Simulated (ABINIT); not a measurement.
# YN (F-43m) in ABINIT: single point with PBE

Aim: the single point of YN with PBE.

All numbers are computed with ABINIT 10.8.3 (patched build); they aren't measurements. Logs are shortened: lines on timing, memory, paths and dates and some standing lists are left out, and cuts for length are marked. The log counts tension as positive stress, the text compression.

### 1 The crystal as given

The structure is cubic, space group F-43m (No. 216). The conventional cell has a = 5.296 Å, b = 5.296 Å, c = 5.296 Å, α = 90.00°, β = 90.00°, γ = 90.00°. Around Y (site symmetry -43m) lie 4 N at 2.29 Å. N (site symmetry -43m) is surrounded by 4 Y at 2.29 Å.

The cell comes from a database or a generator and needn't be the stable form of this composition.

### 2 Single point, PBE

File run.abi:

```
# Pseudopotentials
pp_dirpath "./"
pseudos "Y.GGA_PBE-JTH.xml, N.GGA_PBE-JTH.xml"

# Structure
acell 7.0766985738 7.0766985738 7.0766985738
rprim
     0.0000000000     0.7071067812     0.7071067812
     0.7071067812     0.0000000000     0.7071067812
     0.7071067812     0.7071067812     0.0000000000
ntypat 2
znucl 39 7
natom 2
typat 1 2
xcart
     0.0000000000     0.0000000000     0.0000000000
     2.5019907750     2.5019907750     2.5019907750

# Plane-wave basis
ecut 22.0
pawecutdg 44.0
pawxcdev 0

# k points
kptopt 1
ngkpt 7 7 7
nshiftk 1
shiftk 0.0 0.0 0.0

# Exchange and correlation
ixc 11

# Bands and occupations
nband 12
occopt 3
tsmear 0.05 eV

# SCF cycle
nstep 100
tolvrs 1.0e-9

# Output
iomode 3
prtwf 0
prtden 0
prteig 0
prtebands 0
```

Potentials or basis: JTH PAW PBE v2.0.

Run with:

```
$ abinit run.abi > log 2>&1
```

run.abo:

```text
.Version 10.8.3 of ABINIT
 Symmetries : space group F-4 3 m (#216); Bravais cF (face-center cubic)
================================================================================
 Values of the parameters that define the memory need of the present run
     intxc =       0    ionmov =       0      iscf =      17    lmnmax =      18
     lnmax =       6     mgfft =      30  mpssoang =       3    mqgrid =    3001
     natom =       2  nloc_mem =       2    nspden =       1   nspinor =       1
    nsppol =       1      nsym =      24    n1xccc =       1    ntypat =       2
    occopt =       3   xclevel =       2
       mpw =        1251          nfft =       27000          nkpt =          20
 PAW method is used; the additional fine FFT grid is defined by:
   mgfftf=        45    nfftf =     91125
================================================================================
================================================================================

--------------------------------------------------------------------------------
------------- Echo of variables that govern the present computation ------------
--------------------------------------------------------------------------------
 -outvars: echo values of preprocessed input variables --------
            acell      7.0766985738E+00  7.0766985738E+00  7.0766985738E+00 Bohr
              amu      8.89058500E+01  1.40067400E+01
             ecut      2.20000000E+01 Hartree
              ixc          11
         kptrlatt        7    0    0      0    7    0      0    0    7
          kptrlen      4.95368900E+01
            natom           2
            nband          12
            ngfft          30      30      30
          ngfftdg          45      45      45
             nkpt          20
            nstep         100
             nsym          24
           ntypat           2
           occopt           3
        pawecutdg      4.40000000E+01 Hartree
         pawxcdev           0
           prtden           0
        prtebands           0
           prteig           0
            prtwf           0
            rprim      0.0000000000E+00  7.0710678120E-01  7.0710678120E-01
                       7.0710678120E-01  0.0000000000E+00  7.0710678120E-01
                       7.0710678120E-01  7.0710678120E-01  0.0000000000E+00
          spgroup         216
           tolvrs      1.00000000E-09
           tsmear      1.83746611E-03 Hartree
            typat      1  2
           useylm           1
           xangst      0.0000000000E+00  0.0000000000E+00  0.0000000000E+00
                       1.3239964991E+00  1.3239964991E+00  1.3239964991E+00
            xcart      0.0000000000E+00  0.0000000000E+00  0.0000000000E+00
                       2.5019907750E+00  2.5019907750E+00  2.5019907750E+00
             xred      0.0000000000E+00  0.0000000000E+00  0.0000000000E+00
                       2.5000000000E-01  2.5000000000E-01  2.5000000000E-01
            znucl       39.00000    7.00000

================================================================================

 chkinp: Checking input parameters for consistency.

================================================================================
== DATASET  1 ==================================================================

--- !DatasetInfo
iteration_state: {dtset: 1, }
dimensions: {natom: 2, nkpt: 20, mband: 12, nsppol: 1, nspinor: 1, nspden: 1, mpw: 1251, }
cutoff_energies: {ecut:  22.0, pawecutdg:  44.0, }
electrons: {nelect:   1.60000000E+01, charge:   0.00000000E+00, occopt:   3.00000000E+00, tsmear:   1.83746611E-03, }
meta: {optdriver: 0, ionmov: 0, optcell: 0, iscf: 17, paral_kgb: 0, }
...

 Exchange-correlation functional for the present dataset will be:
  GGA: Perdew-Burke-Ernzerhof functional - ixc=11
  J.P.Perdew, K.Burke, M.Ernzerhof, PRL 77, 3865 (1996)

 Real(R)+Recip(G) space primitive vectors, cartesian coordinates (Bohr,Bohr^-1):
 R(1)=  0.0000000  5.0039816  5.0039816  G(1)= -0.0999204  0.0999204  0.0999204
 R(2)=  5.0039816  0.0000000  5.0039816  G(2)=  0.0999204 -0.0999204  0.0999204
 R(3)=  5.0039816  5.0039816  0.0000000  G(3)=  0.0999204  0.0999204 -0.0999204
 Unit cell volume ucvol=  2.5059771E+02 bohr^3
 Angles (23,13,12)=  6.00000000E+01  6.00000000E+01  6.00000000E+01 degrees

 Coarse grid specifications (used for wave-functions):

 getcut: wavevector=  0.0000  0.0000  0.0000  ngfft=  30  30  30
         ecut(hartree)=     22.000   => boxcut(ratio)=   2.01000

 Fine grid specifications (used for densities):

 getcut: wavevector=  0.0000  0.0000  0.0000  ngfft=  45  45  45
         ecut(hartree)=     44.000   => boxcut(ratio)=   2.08224

--- Pseudopotential description ------------------------------------------------
- pspini: atom type   1  psp file is ./Y.GGA_PBE-JTH.xml
 Pseudopotential format is: paw10
 basis_size (lnmax)=  6 (lmn_size= 18), orbitals=   0   0   1   1   2   2
 Spheres core radius: rc_sph= 2.22006614
 Shapefunction is BESSEL type: shapef(r,l)=aa(1,l)*jl(q(1,l)*r)+aa(2,l)*jl(q(2,l)*r)
 Radius for shape functions =  1.86063522
 Compensation charge density is not taken into account in XC energy/potential

- pspini: atom type   2  psp file is ./N.GGA_PBE-JTH.xml
 Pseudopotential format is: paw10
 basis_size (lnmax)=  4 (lmn_size=  8), orbitals=   0   0   1   1
 Spheres core radius: rc_sph= 1.20497474
 Shapefunction is SIN type: shapef(r)=[sin(pi*r/rshp)/(pi*r/rshp)]**2
 Radius for shape functions =  1.00243812
 Compensation charge density is not taken into account in XC energy/potential

   2.90823293E+02                                ecore*ucvol(ha*bohr**3)
--------------------------------------------------------------------------------

================================================================================

--- !BeginCycle
iteration_state: {dtset: 1, }
solver: {iscf: 17, nstep: 100, nline: 4, wfoptalg: 10, }
tolerances: {tolvrs: 1.00E-09, }
...

     iter   Etot(hartree)      deltaE(h)  residm     nres2
 ETOT  1  -48.939668682770    -4.894E+01 5.677E-02 5.154E+01
 ETOT  2  -48.904848445847     3.482E-02 2.862E-02 4.440E+01
 ETOT  3  -48.848620592721     5.623E-02 3.057E-03 2.169E+00
 ETOT  4  -48.849596676620    -9.761E-04 3.445E-03 4.564E-01
 ETOT  5  -48.848486139136     1.111E-03 1.480E-04 2.086E-02
 ETOT  6  -48.848518169303    -3.203E-05 1.687E-04 7.195E-04
 ETOT  7  -48.848518499526    -3.302E-07 4.822E-05 3.449E-04
 ETOT  8  -48.848519195580    -6.961E-07 2.312E-05 1.582E-04
 ETOT  9  -48.848519034650     1.609E-07 2.569E-05 1.309E-05
 ETOT 10  -48.848519036359    -1.710E-09 1.558E-05 6.804E-06
 ETOT 11  -48.848519026842     9.518E-09 1.431E-05 4.113E-07
 ETOT 12  -48.848519026737     1.051E-10 1.042E-05 3.449E-09
 ETOT 13  -48.848519026738    -1.357E-12 1.010E-05 9.435E-10

 At SCF step   13       nres2   =  9.44E-10 < tolvrs=  1.00E-09 =>converged.

 Cartesian components of stress tensor (hartree/bohr^3)
  sigma(1 1)=  7.10044753E-05  sigma(3 2)=  0.00000000E+00
  sigma(2 2)=  7.10044753E-05  sigma(3 1)=  0.00000000E+00
  sigma(3 3)=  7.10044753E-05  sigma(2 1)=  0.00000000E+00

--- !ResultsGS
iteration_state: {dtset: 1, }
comment   : Summary of ground state results
lattice_vectors:
- [  0.0000000,   5.0039816,   5.0039816, ]
- [  5.0039816,   0.0000000,   5.0039816, ]
- [  5.0039816,   5.0039816,   0.0000000, ]
lattice_lengths: [   7.07670,    7.07670,    7.07670, ]
lattice_angles: [ 60.000,  60.000,  60.000, ] # degrees, (23, 13, 12)
lattice_volume:   2.5059771E+02
convergence: {deltae: -1.357E-12, res2:  9.435E-10, residm:  1.010E-05, diffor: null, }
etotal    :  -4.88485190E+01
entropy   :   0.00000000E+00
fermie    :   2.69592262E-01
cartesian_stress_tensor: # hartree/bohr^3
- [  7.10044753E-05,   0.00000000E+00,   0.00000000E+00, ]
- [  0.00000000E+00,   7.10044753E-05,   0.00000000E+00, ]
- [  0.00000000E+00,   0.00000000E+00,   7.10044753E-05, ]
pressure_GPa:  -2.0890E+00
xred      :
- [  0.0000E+00,   0.0000E+00,   0.0000E+00,  Y]
- [  2.5000E-01,   2.5000E-01,   2.5000E-01,  N]
cartesian_forces: # hartree/bohr
- [  1.88335192E-28,  -5.38100550E-29,  -1.34525137E-28, ]
- [ -1.88335192E-28,   5.38100550E-29,   1.34525137E-28, ]
force_length_stats: {min:   2.37618769E-28, max:   2.37618769E-28, mean:   2.37618769E-28, }
...

 Integrated electronic density in atomic spheres:
 ------------------------------------------------
 Atom  Sphere_radius  Integrated_density
    1        2.22007          8.13384609
    2        1.20497          2.54774748

================================================================================

 ----iterations are completed or convergence reached----

 Mean square residual over all n,k,spin=   11.310E-08; max=  10.099E-06
 reduced coordinates (array xred) for    2 atoms
       0.000000000000      0.000000000000      0.000000000000
       0.250000000000      0.250000000000      0.250000000000
 rms dE/dt=  1.0194E-27; max dE/dt=  1.3463E-27; dE/dt below (all hartree)
    1       0.000000000000      0.000000000000     -0.000000000000
    2      -0.000000000000      0.000000000000     -0.000000000000

 cartesian coordinates (angstrom) at end:
    1      0.00000000000000     0.00000000000000     0.00000000000000
    2      1.32399649913253     1.32399649913253     1.32399649913253

 cartesian forces (hartree/bohr) at end:
    1      0.00000000000000    -0.00000000000000    -0.00000000000000
    2     -0.00000000000000     0.00000000000000     0.00000000000000
 frms,max,avg= 1.3718926E-28 1.8833519E-28   0.000E+00  0.000E+00  0.000E+00 h/b

 cartesian forces (eV/Angstrom) at end:
    1      0.00000000000000    -0.00000000000000    -0.00000000000000
    2     -0.00000000000000     0.00000000000000     0.00000000000000
 frms,max,avg= 7.0545554E-27 9.6845850E-27   0.000E+00  0.000E+00  0.000E+00 e/A
 length scales=  7.076698573800  7.076698573800  7.076698573800 bohr
              =  3.744827611144  3.744827611144  3.744827611144 angstroms
 Fermi (or HOMO) energy (hartree) =   0.26959   Average Vxc (hartree)=  -0.36563
 Eigenvalues (hartree) for nkpt=  20  k points:
 kpt#   1, nband= 12, wtk=  0.00292, kpt=  0.0000  0.0000  0.0000 (reduced coord)
  -1.25202   -0.51265   -0.51265   -0.51265   -0.20362    0.17516    0.17516    0.17516
   0.30540    0.42934    0.42934    0.54238
      occupation numbers for kpt#   1
   2.00000    2.00000    2.00000    2.00000    2.00000    2.00000    2.00000    2.00000
   0.00000    0.00000    0.00000    0.00000
 prteigrs : prtvol=0 or 1, do not print more k-points.

--- !EnergyTerms
iteration_state     : {dtset: 1, }
comment             : Components of total free energy in Hartree
kinetic             :  1.67429400309199E+01
hartree             :  9.73058204957319E+00
xc                  : -1.07258217017407E+01
Ewald energy        : -3.78500006418532E+01
psp_core            :  1.16051856551077E+00
local_psp           : -3.91714307829626E+01
PAW spherical_terms :  1.12646862870521E+01
internal            : -4.88485261935005E+01
'-kT*entropy'       : -2.12015123244656E-12
total_energy        : -4.88485261935026E+01
total_energy_eV     : -1.32923611379832E+03
...

--- !EnergyTermsDC
iteration_state     : {dtset: 1, }
comment             : '"Double-counting" decomposition of free energy'
band_energy         : -4.85644740359580E+00
Ewald energy        : -3.78500006418532E+01
psp_core            :  1.16051856551077E+00
xc_dc               : -9.69501399451217E+00
PAW spherical_terms :  2.39242444771448E+00
internal            : -4.88485190267359E+01
'-kT*entropy'       : -2.12015123244656E-12
total_energy_dc     : -4.88485190267380E+01
total_energy_dc_eV  : -1.32923591878072E+03
...

--- !EnergyTermsWithPAWCore
iteration_state     : {dtset: 1, }
comment             : 'Components of total free energy, including PAW core contributions'
Total energy        : -3.44022827414991E+03
Total energy DC     : -3.44022826698314E+03
Total energy (eV)   : -9.36133803422377E+04
Total energy DC (eV): -9.36133801472201E+04
...

 Cartesian components of stress tensor (hartree/bohr^3)
  sigma(1 1)=  7.10044753E-05  sigma(3 2)=  0.00000000E+00
  sigma(2 2)=  7.10044753E-05  sigma(3 1)=  0.00000000E+00
  sigma(3 3)=  7.10044753E-05  sigma(2 1)=  0.00000000E+00

-Cartesian components of stress tensor (GPa)         [Pressure= -2.0890E+00 GPa]
- sigma(1 1)=  2.08902379E+00  sigma(3 2)=  0.00000000E+00
- sigma(2 2)=  2.08902379E+00  sigma(3 1)=  0.00000000E+00
- sigma(3 3)=  2.08902379E+00  sigma(2 1)=  0.00000000E+00

== END DATASET(S) ==============================================================
================================================================================

 -outvars: echo values of variables after computation  --------
            acell      7.0766985738E+00  7.0766985738E+00  7.0766985738E+00 Bohr
           etotal     -4.8848519027E+01
            fcart      1.8833519242E-28 -5.3810054978E-29 -1.3452513744E-28
                      -1.8833519242E-28  5.3810054978E-29  1.3452513744E-28
            rprim      0.0000000000E+00  7.0710678120E-01  7.0710678120E-01
                       7.0710678120E-01  0.0000000000E+00  7.0710678120E-01
                       7.0710678120E-01  7.0710678120E-01  0.0000000000E+00
           strten      7.1004475268E-05  7.1004475268E-05  7.1004475268E-05
                       0.0000000000E+00  0.0000000000E+00  0.0000000000E+00
           xangst      0.0000000000E+00  0.0000000000E+00  0.0000000000E+00
                       1.3239964991E+00  1.3239964991E+00  1.3239964991E+00
             xred      0.0000000000E+00  0.0000000000E+00  0.0000000000E+00
                       2.5000000000E-01  2.5000000000E-01  2.5000000000E-01
 Calculation completed.
```

Wall time 12 s (1 thread of Intel Xeon 6975P-C (Granite Rapids), shared host); peak memory 0.1 GiB.

What came out:

```yaml
Free_energy: -1329.2359 eV
Band_gap_on_the_k_mesh: 2.15 eV, indirect (least direct gap 2.40 eV)
Valence_electrons_inside_the_program's_atomic_spheres: Y 8.13; N 2.55
```

Caveat: the cutoff is too short for stress, so the log's stress isn't used; an odd mesh through Γ misses points on the zone boundary, where band edges often lie.
